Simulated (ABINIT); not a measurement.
# TlCl (Pm-3m) in ABINIT: convergence with k mesh

Aim: find how far k mesh must go before the results for TlCl settle, at PBE. This setting moves, with any that are tied to it; all else stays.

Everything below comes from runs of ABINIT 10.8.3 (patched build). Logs are shortened: lines on timing, memory, paths and dates and some standing lists are left out, and cuts for length are marked. The log counts tension as positive stress, the text compression.

## 1. Starting point

The structure is cubic, space group Pm-3m (No. 221). The conventional cell has a = 3.834 Å, b = 3.834 Å, c = 3.834 Å, α = 90.00°, β = 90.00°, γ = 90.00°. Around Tl (site symmetry m-3m) lie 8 Cl at 3.32 Å. Cl (site symmetry m-3m) has 8 Tl at 3.32 Å as nearest neighbours.

## 2. With k mesh 1 × 1 × 1

run.abi

```
pp_dirpath "./"
pseudos "Tl.GGA_PBE-JTH_sp.xml, Cl.GGA_PBE-JTH.xml"

acell 3*1.0 Angstrom
rprim
     3.8340000000     0.0000000000     0.0000000000
     0.0000000000     3.8340000000     0.0000000000
     0.0000000000     0.0000000000     3.8340000000
ntypat 2
znucl 81 17
natom 2
typat 1 2
xred
     0.0000000000     0.0000000000     0.0000000000
     0.5000000000     0.5000000000     0.5000000000

ecut 680.284656 eV
pawecutdg 47.0
pawxcdev 0

kptopt 1
ngkpt 1 1 1
nshiftk 1
shiftk 0.0 0.0 0.0

ixc 11

nband 9
occopt 3
tsmear 0.05 eV

nstep 100
tolvrs 1.0e-9

iomode 3
prtwf 0
prtden 0
prteig 0
prtebands 0
```

Potentials or basis: JTH PAW PBE v2.0 sp.

Command:

```
abinit run.abi > log 2>&1
```

run.abo:

```text
.Version 10.8.3 of ABINIT
 Symmetries : space group Pm -3 m (#221); Bravais cP (primitive cubic)
================================================================================
 Values of the parameters that define the memory need of the present run
     intxc =       0    ionmov =       0      iscf =      17    lmnmax =       8
     lnmax =       4     mgfft =      36  mpssoang =       2    mqgrid =    3001
     natom =       2  nloc_mem =       2    nspden =       1   nspinor =       1
    nsppol =       1      nsym =      48    n1xccc =       1    ntypat =       2
    occopt =       3   xclevel =       2
       mpw =        1151          nfft =       46656          nkpt =           1
 PAW method is used; the additional fine FFT grid is defined by:
   mgfftf=        48    nfftf =    110592
================================================================================
================================================================================

--------------------------------------------------------------------------------
------------- Echo of variables that govern the present computation ------------
--------------------------------------------------------------------------------
 -outvars: echo values of preprocessed input variables --------
            acell      1.8897261259E+00  1.8897261259E+00  1.8897261259E+00 Bohr
              amu      2.04383300E+02  3.54527000E+01
             ecut      2.50000000E+01 Hartree
              ixc          11
         kptrlatt        1    0    0      0    1    0      0    0    1
          kptrlen      7.24520997E+00
            natom           2
            nband           9
            ngfft          36      36      36
          ngfftdg          48      48      48
             nkpt           1
            nstep         100
             nsym          48
           ntypat           2
           occopt           3
        pawecutdg      4.70000000E+01 Hartree
         pawxcdev           0
           prtden           0
        prtebands           0
           prteig           0
            prtwf           0
            rprim      3.8340000000E+00  0.0000000000E+00  0.0000000000E+00
                       0.0000000000E+00  3.8340000000E+00  0.0000000000E+00
[... 185 lines left out ...]
'-kT*entropy'       :  7.83294257490863E-16
total_energy        : -1.74032881284204E+01
total_energy_eV     : -4.73567595212544E+02
...

--- !EnergyTermsDC
iteration_state     : {dtset: 1, }
comment             : '"Double-counting" decomposition of free energy'
band_energy         : -7.01437693265878E+00
Ewald energy        : -1.36810779440053E+01
psp_core            :  6.23952665349876E+00
xc_dc               : -6.15700815640737E+00
PAW spherical_terms :  3.20965101994075E+00
internal            : -1.74032853596320E+01
'-kT*entropy'       :  7.83294257490863E-16
total_energy_dc     : -1.74032853596320E+01
total_energy_dc_eV  : -4.73567519869971E+02
...

--- !EnergyTermsWithPAWCore
iteration_state     : {dtset: 1, }
comment             : 'Components of total free energy, including PAW core contributions'
Total energy        : -2.07076098456735E+04
Total energy DC     : -2.07076098429047E+04
Total energy (eV)   : -5.63482769741702E+05
Total energy DC (eV): -5.63482769666359E+05
...

 Cartesian components of stress tensor (hartree/bohr^3)
  sigma(1 1)= -1.13550300E-05  sigma(3 2)=  0.00000000E+00
  sigma(2 2)= -1.13550300E-05  sigma(3 1)=  0.00000000E+00
  sigma(3 3)= -1.13550300E-05  sigma(2 1)=  0.00000000E+00

-Cartesian components of stress tensor (GPa)         [Pressure=  3.3408E-01 GPa]
- sigma(1 1)= -3.34076516E-01  sigma(3 2)=  0.00000000E+00
- sigma(2 2)= -3.34076516E-01  sigma(3 1)=  0.00000000E+00
- sigma(3 3)= -3.34076516E-01  sigma(2 1)=  0.00000000E+00

== END DATASET(S) ==============================================================
================================================================================

 -outvars: echo values of variables after computation  --------
            acell      1.8897261259E+00  1.8897261259E+00  1.8897261259E+00 Bohr
           etotal     -1.7403285360E+01
            fcart     -0.0000000000E+00 -0.0000000000E+00 -0.0000000000E+00
                      -0.0000000000E+00 -0.0000000000E+00 -0.0000000000E+00
            rprim      3.8340000000E+00  0.0000000000E+00  0.0000000000E+00
                       0.0000000000E+00  3.8340000000E+00  0.0000000000E+00
                       0.0000000000E+00  0.0000000000E+00  3.8340000000E+00
           strten     -1.1355029983E-05 -1.1355029983E-05 -1.1355029983E-05
                       0.0000000000E+00  0.0000000000E+00  0.0000000000E+00
           xangst      0.0000000000E+00  0.0000000000E+00  0.0000000000E+00
                       1.9170000000E+00  1.9170000000E+00  1.9170000000E+00
             xred      0.0000000000E+00  0.0000000000E+00  0.0000000000E+00
                       5.0000000000E-01  5.0000000000E-01  5.0000000000E-01
 Calculation completed.
```

Wall time 3.8 s (1 thread of Arm Neoverse V1, shared host); peak memory 0.1 GiB.

What came out:

```yaml
Free_energy: -473.5675 eV
Pressure: 0.3 GPa
Band_gap_on_the_k_mesh: 8.62 eV, direct
Valence_electrons_inside_the_program's_atomic_spheres: Tl 1.65; Cl 4.41
```

## 3. With k mesh 2 × 2 × 2

run.abi, as its differences from that of step 2:

```diff
@@ -21,3 +21,3 @@
 kptopt 1
-ngkpt 1 1 1
+ngkpt 2 2 2
 nshiftk 1
```

Potentials or basis: JTH PAW PBE v2.0 sp.

Command:

```
abinit run.abi > log 2>&1
```

It took 4.4 s on 1 thread of Arm Neoverse V1, shared host; peak memory 0.1 GiB.

The run converged. Its results:

- Free energy: -472.9148 eV
- Pressure: 4.1 GPa
- Band gap on the k mesh: 1.95 eV, direct
- Valence electrons inside the program's atomic spheres: Tl 1.73; Cl 4.36

## 4. With k mesh 3 × 3 × 3

run.abi, as its differences from that of step 3:

```diff
@@ -21,3 +21,3 @@
 kptopt 1
-ngkpt 2 2 2
+ngkpt 3 3 3
 nshiftk 1
```

Command:

```
abinit run.abi > log 2>&1
```

It took 5 s on 1 thread of Arm Neoverse V1, shared host; peak memory 0.1 GiB.

Results (log left out):

```
Free energy                                           : -473.2778 eV
Pressure                                              : 1.1 GPa
Band gap on the k mesh                                : 3.95 eV, direct
Valence electrons inside the program's atomic spheres : Tl 1.73; Cl 4.33
```

## 5. With k mesh 4 × 4 × 4

run.abi, as its differences from that of step 4:

```diff
@@ -21,3 +21,3 @@
 kptopt 1
-ngkpt 3 3 3
+ngkpt 4 4 4
 nshiftk 1
```

Command:

```
abinit run.abi > log 2>&1
```

Run time: 7.2 s. Hardware: 1 thread of Arm Neoverse V1, shared host; peak memory 0.1 GiB.

Results (log left out):

```yaml
Free_energy: -473.2770 eV
Pressure: 1.2 GPa
Band_gap_on_the_k_mesh: 2.06 eV, direct
Valence_electrons_inside_the_program's_atomic_spheres: Tl 1.73; Cl 4.33
```

## 6. With k mesh 5 × 5 × 5

run.abi, as its differences from that of step 5:

```diff
@@ -21,3 +21,3 @@
 kptopt 1
-ngkpt 4 4 4
+ngkpt 5 5 5
 nshiftk 1
```

Potentials or basis: JTH PAW PBE v2.0 sp.

Command:

```
abinit run.abi > log 2>&1
```

Wall time 7.8 s (1 thread of Arm Neoverse V1, shared host); peak memory 0.1 GiB.

The run converged. Its results:

```yaml
Free_energy: -473.2853 eV
Pressure: 1.1 GPa
Band_gap_on_the_k_mesh: 2.89 eV, direct
Valence_electrons_inside_the_program's_atomic_spheres: Tl 1.73; Cl 4.33
```

## 7. With k mesh 6 × 6 × 6

run.abi, as its differences from that of step 6:

```diff
@@ -21,3 +21,3 @@
 kptopt 1
-ngkpt 5 5 5
+ngkpt 6 6 6
 nshiftk 1
```

Command:

```
abinit run.abi > log 2>&1
```

It took 12 s on 1 thread of Arm Neoverse V1, shared host; peak memory 0.11 GiB.

The run converged. Its results:

```yaml
Free_energy: -473.2846 eV
Pressure: 1.1 GPa
Band_gap_on_the_k_mesh: 2.06 eV, direct
Valence_electrons_inside_the_program's_atomic_spheres: Tl 1.73; Cl 4.33
```

## 8. With k mesh 7 × 7 × 7

run.abi, as its differences from that of step 7:

```diff
@@ -21,3 +21,3 @@
 kptopt 1
-ngkpt 6 6 6
+ngkpt 7 7 7
 nshiftk 1
```

Command:

```
abinit run.abi > log 2>&1
```

Wall time 12 s (1 thread of Arm Neoverse V1, shared host); peak memory 0.11 GiB.

Results (log left out):

| Item | Value |
| --- | --- |
| Free energy | -473.2850 eV |
| Pressure | 1.1 GPa |
| Band gap on the k mesh | 2.52 eV, direct |
| Valence electrons inside the program's atomic spheres | Tl 1.73; Cl 4.33 |

## 9. With k mesh 9 × 9 × 9

run.abi, as its differences from that of step 8:

```diff
@@ -21,3 +21,3 @@
 kptopt 1
-ngkpt 7 7 7
+ngkpt 9 9 9
 nshiftk 1
```

Potentials or basis: JTH PAW PBE v2.0 sp.

Command:

```
abinit run.abi > log 2>&1
```

It took 21 s on 1 thread of Arm Neoverse V1, shared host; peak memory 0.12 GiB.

It converged, with:

| Property | Result |
| --- | --- |
| Free energy | -473.2850 eV |
| Pressure | 1.1 GPa |
| Band gap on the k mesh | 2.35 eV, direct |
| Valence electrons inside the program's atomic spheres | Tl 1.73; Cl 4.33 |

## 10. With k mesh 10 × 10 × 10

run.abi, as its differences from that of step 9:

```diff
@@ -21,3 +21,3 @@
 kptopt 1
-ngkpt 9 9 9
+ngkpt 10 10 10
 nshiftk 1
```

Command:

```
abinit run.abi > log 2>&1
```

It took 31 s on 1 thread of Arm Neoverse V1, shared host; peak memory 0.13 GiB.

Results (log left out):

```
Free energy                                           : -473.2850 eV
Pressure                                              : 1.1 GPa
Band gap on the k mesh                                : 2.06 eV, direct
Valence electrons inside the program's atomic spheres : Tl 1.73; Cl 4.33
```

## 11. Summary

| k mesh | energy less the tightest run, at zero smearing (meV/atom) | pressure (GPa) | gap on the mesh (eV) | SCF cycles | CPU time (s) | peak memory (GiB) |
| --- | --- | --- | --- | --- | --- | --- |
| 1 × 1 × 1 | -141.27 | 0.33 | 8.617 | 11 | 3.8 | 0.1 |
| 2 × 2 × 2 | 185.06 | 4.08 | 1.948 | 10 | 4.3 | 0.1 |
| 3 × 3 × 3 | 3.61 | 1.06 | 3.952 | 10 | 5 | 0.1 |
| 4 × 4 × 4 | 3.97 | 1.23 | 2.057 | 10 | 7.2 | 0.1 |
| 5 × 5 × 5 | -0.17 | 1.12 | 2.894 | 10 | 7.8 | 0.1 |
| 6 × 6 × 6 | 0.19 | 1.13 | 2.062 | 10 | 12 | 0.11 |
| 7 × 7 × 7 | -0.03 | 1.13 | 2.522 | 10 | 12 | 0.11 |
| 9 × 9 × 9 | -0.01 | 1.13 | 2.351 | 11 | 21 | 0.12 |
| 10 × 10 × 10 | 0.00 | 1.13 | 2.062 | 11 | 31 | 0.13 |

Against the tightest run, the energy stays within 1 meV/atom from 5 × 5 × 5 on; the pressure stays within 0.1 GPa from 5 × 5 × 5 on. Not settled before the last step: the gap on the mesh (to 0.01 eV). Meshes of other sizes hit other points, so gaps and Fermi surfaces needn't settle smoothly. The tightest run that finished is the yardstick and may itself not be fully converged.

Caveats: spin-orbit coupling is left out, which as a rule narrows the gap of such compounds by several tenths of an eV; this set keeps more shells in the core, which shifts pressures and gaps.
